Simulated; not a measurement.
# InTe (Fm-3m): equation of state

How stiff is InTe in PBE, and what volume does it want? The cell is scaled to several volumes.

Everything below comes from runs of the program. Logs are shortened: lines on timing, memory, paths and dates and some standing lists are left out, and cuts for length are marked.

## Step 1: The structure

Symmetry: Fm-3m, No. 225, cubic system. Conventional cell: a = 6.160 Å, b = 6.160 Å, c = 6.160 Å, α = 90.00°, β = 90.00°, γ = 90.00°. Te (site symmetry m-3m) is surrounded by 6 In at 3.08 Å. Around In (site symmetry m-3m) lie 6 Te at 3.08 Å.

## Step 2: Single point, PBE, 27.47 Å³/atom (volume scaled by 0.94)

input.yaml

```yaml
crystal:
  lattice:
    - [0.0, 3.0171252148, 3.0171252148]
    - [3.0171252148, 0.0, 3.0171252148]
    - [3.0171252148, 3.0171252148, 0.0]
  atoms:
    - { symbol: Te, position: [0.5, 0.5, 0.5] }
    - { symbol: In, position: [0.0, 0.0, 0.0] }
hamiltonian:
  xc: pbe
  pseudopotentials: { kind: paw }
kpoints:
  mp_grid: { grid: [8, 8, 8] }
scf:
  occupations: { method: fermi_dirac, width: 0.05 }
output:
  forces: true
  stress: true
  eigenvalues: true
```

Potentials or basis: built-in PAW.

Started as:

```sh
$ dft run input.yaml --threads 1 --pin off --max-ram 2560MiB --backend cpu --events-out ev --progress --plain --runs-dir out
```

What it wrote:

```text
Warning: RAYON_NUM_THREADS=1 ignored (pool sized by the plan → 1); use --threads N
Engine: dft, x86_64-unknown-linux-gnu
Pseudopotentials: kind: paw
Pseudopotential: Te, paw, valence charge 16, recommended cutoff 420 eV (normal), Te.paw
Pseudopotential: In, paw, valence charge 13, recommended cutoff 420 eV (normal), In.paw
Functional definition: PBE
  parameter kappa = 0.804
  parameter beta = 0.06672455060314922
  exchange = pbe_x(kappa = kappa, mu = beta*pi^2/3)
  correlation = pbe_c(beta = beta)
Crystal: 2 atoms, lattice volume = 54.930 Å³
Basis set: ecut = 420 eV, 1067 PW (Γ), exchange–correlation on 60×60×60 points (8 copies of the dense FFT grid, shifted against one another)
Bands: 19, of which v1, the nominal top of the filled ones, is band 15 counted from 1 (14 counted from 0)
Symmetry: 48 space group operations
Space group: Fm-3m (ITA 225), of the structure as read, at distance tolerance 3.8e-5 Å
k-points: 29 of 512
Non-local potential: Te, projectors of the file, l = 0: 2, l = 1: 2, l = 2: 2, l = 3: 2
Non-local potential: In, projectors of the file, l = 0: 2, l = 1: 2, l = 2: 2, l = 3: 2
PAW form: soft (Blöchl's): semilocal exchange-correlation on the pseudo side does not see the compensation charge
PAW one-centre angular grid: Te, 590 points (default); XC on 64 Gauss nodes
PAW one-centre angular grid: In, 590 points (default); XC on 64 Gauss nodes
Initial density: superposition of atomic densities (neutral atoms: chi_scale 0, normalization atom), corrected by the library's trained network
Initial wavefunctions: pseudopotential atomic-orbital guess
Functional: x = pbe(κ = 0.804, μ = 0.2195149727645171), c = pbe(β = 0.06672455060314922)
SCF iter   1: F=—  HF=-12578.247057 eV  |F-HF|=—  |Δ(HF+E_count)|=         —  Δρ=1.07e-3  dr2=4.05e-4  ethr=1.77e-3  ⟨swp⟩=6.2  Hψ=2871  notcnv=0
preconditioner: auto → none  [insulator: Δε(μ)=0.143 eV  Ē_g=14.635 eV  σ=0.050 eV  W_gap=0.57  n_scr=14 (ndim 8)  ℏωp=21.8 eV  f_vac=0.006  D(μ)=1.23/eV (n_scr^D=8)  ε∞_Penn≈3.2]
SCF iter   2: F=—  HF=-12578.245828 eV  |F-HF|=—  |Δ(HF+E_count)|=   1.23e-3  Δρ=4.94e-4  dr2=1.82e-4  ethr=1.40e-6  ⟨swp⟩=2.1  Hψ=1216  notcnv=0
SCF iter   3: F=—  HF=-12578.245846 eV  |F-HF|=—  |Δ(HF+E_count)|=   1.77e-5  Δρ=2.20e-4  dr2=1.45e-5  ethr=6.29e-7  ⟨swp⟩=2.0  Hψ=972  notcnv=0
SCF iter   4: F=—  HF=-12578.245871 eV  |F-HF|=—  |Δ(HF+E_count)|=   2.51e-5  Δρ=9.22e-5  dr2=3.26e-6  ethr=5.00e-8  ⟨swp⟩=2.0  Hψ=682  notcnv=0
SCF iter   5: F=—  HF=-12578.245871 eV  |F-HF|=—  |Δ(HF+E_count)|=   2.18e-7  Δρ=1.67e-5  dr2=2.28e-7  ethr=1.12e-8  ⟨swp⟩=2.0  Hψ=963  notcnv=0
SCF iter   6: F=-12578.245871 eV  HF=-12578.245871 eV  |F-HF|=3.36e-8  |Δ(HF+E_count)|=   9.52e-8  Δρ=8.38e-6  dr2=3.16e-8  ethr=3.45e-10  ⟨swp⟩=6.0  Hψ=2499  notcnv=0
SCF 1 converged in 6 iterations: F = -12578.245871 eV  dr2 = 3.16e-8
SCF converged after 6 iterations
Free energy (F): -12578.245871 eV
Harris-Foulkes:  -12578.245871 eV  (|F-HF|=3.36e-8)
Internal energy: -12578.235786 eV  (E = F + TS)
E sigma→0 (E₀):  -12578.240829 eV
Entropy (-TS):   -0.010084 eV (-5.042 meV/atom)
Fermi energy:    11.050812 eV
--- Per-component energies (eV) ---
  E_band       = -252.531199
  E_kinetic    = 424.631282
  E_local      = -2226.108000  (includes V_loc(G=0)·N_el)
  E_nonlocal   = 56.846058
  E_hartree    = 1189.235517
  E_xc         = -341.185274
  E_vxc        = -205.447635  (∫ρ·V_xc dr)
  E_paw        = -8815.811260  (= ΣΔE_a)
  E_vpaw       = -680.912917  (= ΣTr[D̂ρ^β])
  E_aug_tail   = -0.000153  (compensation charges beyond the density's cutoff)
  E_ewald      = -2865.843956
  E_smearing   = -0.010084  (= −TS)
  E_closure    = 0.000000  (closes the sum)
  Σ components = -12578.245871   (vs F -12578.245871, Δ=0.00e0)
--- Forces (eV/Å), atoms counted from 1 ---
  atom   1  Te     0.00000000    -0.00000000    -0.00000000
  atom   2  In    -0.00000000     0.00000000     0.00000000
  max |Σ_I F_I| component: 2.96e-29 eV/Å
--- Stress (GPa, compression-positive) ---
        6.893995      -0.000000      -0.000000
        0.000000       6.893995       0.000000
        0.000000      -0.000000       6.893995
  P = ⅓ Tr σ = 6.8940 GPa (68.940 kbar)
--- Band table (eV; the first three rows and the last of 29) ---
  k-point 0: bands = ["-26.2822", "-26.2822", "-26.2776", "-26.2776", "-26.2776", "-3.9225", "-3.9225", "-3.8957", "-3.8957", "-3.8957", "-2.1804", "8.9755", "9.1416", "9.1416", "9.1416", "16.3710", "16.3710", "16.3710", "16.4109"]
  k-point 1: bands = ["-26.2821", "-26.2821", "-26.2775", "-26.2774", "-26.2774", "-3.9282", "-3.9282", "-3.8960", "-3.8914", "-3.8914", "-2.0371", "7.2250", "9.1650", "9.1650", "10.6716", "15.2223", "15.3785", "15.3785", "16.5636"]
  k-point 2: bands = ["-26.2820", "-26.2820", "-26.2772", "-26.2769", "-26.2769", "-3.9438", "-3.9438", "-3.8973", "-3.8794", "-3.8794", "-1.6376", "5.4717", "9.2447", "9.2447", "11.6634", "14.0797", "14.0797", "14.1809", "16.9344"]
  k-point 28: bands = ["-26.2825", "-26.2814", "-26.2767", "-26.2767", "-26.2752", "-4.1105", "-3.9360", "-3.8839", "-3.8839", "-3.8426", "-0.0986", "5.1356", "6.0831", "6.0831", "11.3423", "13.5185", "16.2121", "16.2121", "19.4307"]
```

Run time: 0.69 s. Hardware: 1 thread of AMD EPYC 9R45 (Zen 5), shared host; peak memory 0.47 GiB.

Results:

| Property | Result |
| --- | --- |
| Free energy | -12578.2459 eV |
| Pressure | 6.9 GPa |
| Band gap on the k mesh | none (metal or under the smearing width) |

## Step 3: Single point, PBE, 28.05 Å³/atom (volume scaled by 0.96)

input.yaml: that of step 2 with these lines changed.

```diff
@@ -2,5 +2,5 @@
   lattice:
-    - [0.0, 3.0171252148, 3.0171252148]
-    - [3.0171252148, 0.0, 3.0171252148]
-    - [3.0171252148, 3.0171252148, 0.0]
+    - [0.0, 3.0383732756, 3.0383732756]
+    - [3.0383732756, 0.0, 3.0383732756]
+    - [3.0383732756, 3.0383732756, 0.0]
   atoms:
```

Potentials or basis: built-in PAW.

Started as:

```sh
$ dft run input.yaml --threads 1 --pin off --max-ram 2560MiB --backend cpu --events-out ev --progress --plain --runs-dir out
```

Run time: 0.69 s. Hardware: 1 thread of AMD EPYC 9R45 (Zen 5), shared host; peak memory 0.48 GiB.

It converged, with:

| Quantity | Value |
| --- | --- |
| Free energy | -12578.2908 eV |
| Pressure | 5.4 GPa |
| Band gap on the k mesh | none (metal or under the smearing width) |

## Step 4: Single point, PBE, 28.63 Å³/atom (volume scaled by 0.98)

input.yaml: that of step 3 with these lines changed.

```diff
@@ -2,5 +2,5 @@
   lattice:
-    - [0.0, 3.0383732756, 3.0383732756]
-    - [3.0383732756, 0.0, 3.0383732756]
-    - [3.0383732756, 3.0383732756, 0.0]
+    - [0.0, 3.0593282362, 3.0593282362]
+    - [3.0593282362, 0.0, 3.0593282362]
+    - [3.0593282362, 3.0593282362, 0.0]
   atoms:
```

Started as:

```sh
$ dft run input.yaml --threads 1 --pin off --max-ram 2560MiB --backend cpu --events-out ev --progress --plain --runs-dir out
```

Run time: 0.73 s. Hardware: 1 thread of AMD EPYC 9R45 (Zen 5), shared host; peak memory 0.47 GiB.

The run converged. Its results:

| Property | Result |
| --- | --- |
| Free energy | -12578.3257 eV |
| Pressure | 4.2 GPa |
| Band gap on the k mesh | none (metal or under the smearing width) |

## Step 5: Single point, PBE, 29.22 Å³/atom

input.yaml: that of step 4 with these lines changed.

```diff
@@ -2,5 +2,5 @@
   lattice:
-    - [0.0, 3.0593282362, 3.0593282362]
-    - [3.0593282362, 0.0, 3.0593282362]
-    - [3.0593282362, 3.0593282362, 0.0]
+    - [0.0, 3.08, 3.08]
+    - [3.08, 0.0, 3.08]
+    - [3.08, 3.08, 0.0]
   atoms:
@@ -19 +19,5 @@
   eigenvalues: true
+  write_density: true
+  write_potential: true
+  elf: true
+  volumetric_format: npy
```

Started as:

```sh
$ dft run input.yaml --threads 1 --pin off --max-ram 2560MiB --backend cpu --events-out ev --progress --plain --runs-dir out
```

Run time: 0.95 s. Hardware: 1 thread of AMD EPYC 9R45 (Zen 5), shared host; peak memory 0.48 GiB.

The run converged. Its results:

* Free energy: -12578.3519 eV
* Pressure: 3.0 GPa
* Band gap on the k mesh: none (metal or under the smearing width)

## Step 6: Single point, PBE, 29.80 Å³/atom (volume scaled by 1.02)

input.yaml: that of step 5 with these lines changed.

```diff
@@ -2,5 +2,5 @@
   lattice:
-    - [0.0, 3.08, 3.08]
-    - [3.08, 0.0, 3.08]
-    - [3.08, 3.08, 0.0]
+    - [0.0, 3.1003979454, 3.1003979454]
+    - [3.1003979454, 0.0, 3.1003979454]
+    - [3.1003979454, 3.1003979454, 0.0]
   atoms:
@@ -19,5 +19 @@
   eigenvalues: true
-  write_density: true
-  write_potential: true
-  elf: true
-  volumetric_format: npy
```

Potentials or basis: built-in PAW.

Started as:

```sh
$ dft run input.yaml --threads 1 --pin off --max-ram 2560MiB --backend cpu --events-out ev --progress --plain --runs-dir out
```

Wall time 0.72 s (1 thread of AMD EPYC 9R45 (Zen 5), shared host); peak memory 0.47 GiB.

Results (log left out):

```yaml
Free_energy: -12578.3701 eV
Pressure: 2.0 GPa
Band_gap_on_the_k_mesh: none (metal or under the smearing width)
```

## Step 7: Single point, PBE, 30.39 Å³/atom (volume scaled by 1.04)

input.yaml: that of step 6 with these lines changed.

```diff
@@ -2,5 +2,5 @@
   lattice:
-    - [0.0, 3.1003979454, 3.1003979454]
-    - [3.1003979454, 0.0, 3.1003979454]
-    - [3.1003979454, 3.1003979454, 0.0]
+    - [0.0, 3.1205309638, 3.1205309638]
+    - [3.1205309638, 0.0, 3.1205309638]
+    - [3.1205309638, 3.1205309638, 0.0]
   atoms:
```

Started as:

```sh
$ dft run input.yaml --threads 1 --pin off --max-ram 2560MiB --backend cpu --events-out ev --progress --plain --runs-dir out
```

Run time: 0.8 s. Hardware: 1 thread of AMD EPYC 9R45 (Zen 5), shared host; peak memory 0.48 GiB.

It converged, with:

- Free energy: -12578.3814 eV
- Pressure: 1.1 GPa
- Band gap on the k mesh: none (metal or under the smearing width)

## Step 8: Single point, PBE, 30.97 Å³/atom (volume scaled by 1.06)

input.yaml: that of step 7 with these lines changed.

```diff
@@ -2,5 +2,5 @@
   lattice:
-    - [0.0, 3.1205309638, 3.1205309638]
-    - [3.1205309638, 0.0, 3.1205309638]
-    - [3.1205309638, 3.1205309638, 0.0]
+    - [0.0, 3.1404074931, 3.1404074931]
+    - [3.1404074931, 0.0, 3.1404074931]
+    - [3.1404074931, 3.1404074931, 0.0]
   atoms:
```

Potentials or basis: built-in PAW.

Started as:

```sh
$ dft run input.yaml --threads 1 --pin off --max-ram 2560MiB --backend cpu --events-out ev --progress --plain --runs-dir out
```

What it wrote:

```text
Warning: RAYON_NUM_THREADS=1 ignored (pool sized by the plan → 1); use --threads N
Engine: dft, x86_64-unknown-linux-gnu
Pseudopotentials: kind: paw
Pseudopotential: Te, paw, valence charge 16, recommended cutoff 420 eV (normal), Te.paw
Pseudopotential: In, paw, valence charge 13, recommended cutoff 420 eV (normal), In.paw
Functional definition: PBE
  parameter kappa = 0.804
  parameter beta = 0.06672455060314922
  exchange = pbe_x(kappa = kappa, mu = beta*pi^2/3)
  correlation = pbe_c(beta = beta)
Crystal: 2 atoms, lattice volume = 61.942 Å³
Basis set: ecut = 420 eV, 1243 PW (Γ), exchange–correlation on 60×60×60 points (8 copies of the dense FFT grid, shifted against one another)
Bands: 19, of which v1, the nominal top of the filled ones, is band 15 counted from 1 (14 counted from 0)
Symmetry: 48 space group operations
Space group: Fm-3m (ITA 225), of the structure as read, at distance tolerance 4.0e-5 Å
k-points: 29 of 512
Non-local potential: Te, projectors of the file, l = 0: 2, l = 1: 2, l = 2: 2, l = 3: 2
Non-local potential: In, projectors of the file, l = 0: 2, l = 1: 2, l = 2: 2, l = 3: 2
PAW form: soft (Blöchl's): semilocal exchange-correlation on the pseudo side does not see the compensation charge
PAW one-centre angular grid: Te, 590 points (default); XC on 64 Gauss nodes
PAW one-centre angular grid: In, 590 points (default); XC on 64 Gauss nodes
Initial density: superposition of atomic densities (neutral atoms: chi_scale 0, normalization atom), corrected by the library's trained network
Initial wavefunctions: pseudopotential atomic-orbital guess
Functional: x = pbe(κ = 0.804, μ = 0.2195149727645171), c = pbe(β = 0.06672455060314922)
SCF iter   1: F=—  HF=-12578.387858 eV  |F-HF|=—  |Δ(HF+E_count)|=         —  Δρ=9.28e-4  dr2=7.37e-4  ethr=1.77e-3  ⟨swp⟩=6.2  Hψ=2883  notcnv=0
preconditioner: auto → LDOS  [metal: Δε(μ)=0.104 eV  Ē_g=14.162 eV  σ=0.050 eV  W_gap=0.48  n_scr=14 (ndim 8)  ℏωp=20.6 eV  f_vac=0.012  D(μ)=1.39/eV (n_scr^D=14)  β→1.0]
SCF iter   2: F=—  HF=-12578.386477 eV  |F-HF|=—  |Δ(HF+E_count)|=   1.38e-3  Δρ=7.96e-4  dr2=3.48e-4  ethr=2.54e-6  ⟨swp⟩=2.1  Hψ=1240  notcnv=0
SCF iter   3: F=—  HF=-12578.386350 eV  |F-HF|=—  |Δ(HF+E_count)|=   1.27e-4  Δρ=3.06e-4  dr2=7.19e-5  ethr=1.20e-6  ⟨swp⟩=2.0  Hψ=973  notcnv=0
SCF iter   4: F=—  HF=-12578.386325 eV  |F-HF|=—  |Δ(HF+E_count)|=   2.47e-5  Δρ=1.32e-4  dr2=8.44e-6  ethr=2.48e-7  ⟨swp⟩=2.0  Hψ=792  notcnv=0
SCF iter   5: F=—  HF=-12578.386320 eV  |F-HF|=—  |Δ(HF+E_count)|=   4.85e-6  Δρ=5.35e-5  dr2=1.48e-6  ethr=2.91e-8  ⟨swp⟩=2.1  Hψ=896  notcnv=0
SCF iter   6: F=-12578.386320 eV  HF=-12578.386320 eV  |F-HF|=1.17e-9  |Δ(HF+E_count)|=   7.87e-7  Δρ=3.75e-6  dr2=8.77e-9  ethr=3.45e-10  ⟨swp⟩=4.9  Hψ=2972  notcnv=0
SCF 1 converged in 6 iterations: F = -12578.386320 eV  dr2 = 8.77e-9
SCF converged after 6 iterations
Free energy (F): -12578.386320 eV
Harris-Foulkes:  -12578.386320 eV  (|F-HF|=1.17e-9)
Internal energy: -12578.375190 eV  (E = F + TS)
E sigma→0 (E₀):  -12578.380755 eV
Entropy (-TS):   -0.011130 eV (-5.565 meV/atom)
Fermi energy:    9.085703 eV
--- Per-component energies (eV) ---
  E_band       = -298.203151
  E_kinetic    = 421.348050
  E_local      = -2403.322680  (includes V_loc(G=0)·N_el)
  E_nonlocal   = 56.586188
  E_hartree    = 1255.512774
  E_xc         = -339.636436
  E_vxc        = -203.304268  (∫ρ·V_xc dr)
  E_paw        = -8815.522785  (= ΣΔE_a)
  E_vpaw       = -680.531998  (= ΣTr[D̂ρ^β])
  E_aug_tail   = -0.000144  (compensation charges beyond the density's cutoff)
  E_ewald      = -2753.340157
  E_smearing   = -0.011130  (= −TS)
  E_closure    = -0.000000  (closes the sum)
  Σ components = -12578.386320   (vs F -12578.386320, Δ=0.00e0)
--- Forces (eV/Å), atoms counted from 1 ---
  atom   1  Te     0.00000000    -0.00000000    -0.00000000
  atom   2  In    -0.00000000     0.00000000    -0.00000000
  max |Σ_I F_I| component: 3.96e-29 eV/Å
--- Stress (GPa, compression-positive) ---
        0.273243       0.000000      -0.000000
        0.000000       0.273243       0.000000
       -0.000000      -0.000000       0.273243
  P = ⅓ Tr σ = 0.2732 GPa (2.732 kbar)
--- Band table (eV; the first three rows and the last of 29) ---
  k-point 0: bands = ["-27.8658", "-27.8658", "-27.8639", "-27.8639", "-27.8639", "-5.6066", "-5.6066", "-5.5894", "-5.5894", "-5.5894", "-3.2015", "6.5856", "7.5097", "7.5097", "7.5097", "14.2134", "14.2134", "14.2134", "14.6520"]
  k-point 1: bands = ["-27.8657", "-27.8657", "-27.8638", "-27.8638", "-27.8638", "-5.6099", "-5.6099", "-5.5892", "-5.5866", "-5.5866", "-3.0854", "5.4208", "7.5273", "7.5273", "8.5197", "13.2560", "13.3785", "13.3785", "14.7275"]
  k-point 2: bands = ["-27.8657", "-27.8657", "-27.8637", "-27.8635", "-27.8635", "-5.6188", "-5.6188", "-5.5893", "-5.5789", "-5.5789", "-2.7681", "3.9782", "7.5873", "7.5873", "9.4805", "12.1247", "12.2213", "12.2213", "15.0825"]
  k-point 28: bands = ["-27.8659", "-27.8653", "-27.8634", "-27.8634", "-27.8626", "-5.7129", "-5.6132", "-5.5809", "-5.5809", "-5.5555", "-1.6793", "3.7705", "4.9244", "4.9244", "9.2684", "11.5948", "14.3387", "14.3387", "16.8583"]
```

Wall time 0.8 s (1 thread of AMD EPYC 9R45 (Zen 5), shared host); peak memory 0.48 GiB.

Results:

```yaml
Free_energy: -12578.3863 eV
Pressure: 0.3 GPa
Band_gap_on_the_k_mesh: none (metal or under the smearing width)
```

## Step 9: Equation of state, PBE

Potentials or basis: built-in PAW.

This step only gathers the single runs of the series.

What came out:

* Equilibrium volume: 31.19 Å³/atom (rough: see the caveat)
* Bulk modulus: 39 GPa (rough)

Energy against volume, from the lowest point:
| volume (Å³/atom) | energy (meV/atom) |
| --- | --- |
| 27.465 | 70.22 |
| 28.049 | 47.77 |
| 28.634 | 30.30 |
| 29.218 | 17.22 |
| 29.802 | 8.09 |
| 30.387 | 2.47 |
| 30.971 | 0.00 |

Caveat: the minimum lies near or beyond the end of the volumes run. The run has no spin-orbit coupling, so splittings on Te are missing.
